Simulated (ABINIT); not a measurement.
Crystal: Li2S.

```
CELL_PARAMETERS angstrom
0.00000 2.84450 2.84450
2.84450 0.00000 2.84450
2.84450 2.84450 0.00000
ATOMIC_POSITIONS crystal
S 0.00000 0.00000 0.00000
Li 0.75000 0.75000 0.75000
Li 0.25000 0.25000 0.25000
```

Base run:

* Program: ABINIT 10.8.3 (patched build)
* Functional: PBEsol
* Potentials or basis: JTH PAW PBE v2.0
* Cutoff: 544 eV
* k mesh: 5 × 5 × 5
* Occupations: fermi-dirac, width 0.05 eV
* Spin: no spin polarisation

Its results: band gap on the k mesh 3.50 eV, indirect (least direct gap 4.11 eV); pressure -1.1 GPa.

Q: After a change of settings the same cell gave: band gap on the k mesh 3.95 eV, indirect (least direct gap 4.09 eV); pressure -0.8 GPa. Which change was it?
A. functional from PBEsol to AM05; k mesh from 5 × 5 × 5 to 8 × 8 × 8
B. functional from PBEsol to r2SCAN; cutoff from 544 eV to 653 eV; fine-grid cutoff from 1088.46 eV to 1251.72 eV
C. k mesh from 5 × 5 × 5 to 3 × 3 × 3
D. k mesh from 5 × 5 × 5 to 6 × 6 × 6

A: C.

Caveats: some runs use coarse meshes; the PAW data sets were made with another functional, which shifts forces and pressure a little; an odd mesh through Γ misses points on the zone boundary, where band edges often lie.

Runs at the PBE level aren't shown here.

Run times: 8 timed runs behind this (inputs of 3 atoms) needed 6.5 to 39 s of wall time each (median 27 s), on one thread of Arm Neoverse V2 or Intel Xeon 6975P-C (Granite Rapids). For example: PBEsol single point (3 runs), 6.5 to 8.8 s each; r2SCAN single point, 26 s; AM05 band structure, 27 s. This isn't a like-for-like benchmark. The hosts were shared with other jobs.
